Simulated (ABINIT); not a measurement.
Runs of ABINIT 10.8.3 (patched build) on NbRu. It takes space group P4/mmm (No. 123, tetragonal). The conventional cell has a = 3.000 Å, b = 3.000 Å, c = 3.380 Å, α = 90.00°, β = 90.00°, γ = 90.00°. Ru (site symmetry 4/mmm) is surrounded by 8 Nb at 2.71 Å and 4 Ru at 3.00 Å. Nb (site symmetry 4/mmm) is surrounded by 8 Ru at 2.71 Å and 4 Nb at 3.00 Å. 

```csv
level,gap on the mesh (eV),pressure (GPa)
revPBE,none,15.2
AM05,none,3.2
WC,none,(c)
PW91,none,12.9
RPBE,none,(b)
r2SCAN,none,(a)
LDA,none,-0.2
PBE,none,12.7
```

Alike in all rows: task single point; potentials or basis JTH PAW PBE v2.0; no spin polarisation; cell as given; k mesh 9 × 9 × 8; cutoff (eV) 517; smearing fermi-dirac 0.05 eV.

Task: Estimate the missing entries.

Result: (a) 9.9; (b) 16.2; (c) 6.2.

Caveats: the PAW data sets were made with another functional, which shifts forces and pressure a little (some runs).

A k mesh can miss the band edges, and the runs leave out spin-orbit coupling on Nb, Ru.

A gap of «none» marks a metal or a gap under the smearing width.

Timing: 8 timed runs behind this (inputs of 2 atoms) needed 36 s to 2 min of wall time each (median 42 s), on one thread of Arm Neoverse V1. Of these: LDA single point, 36 s; RPBE single point, 41 s; PBE single point, 44 s; r2SCAN single point, 2 min. This isn't a like-for-like benchmark. The hosts were shared with other jobs.
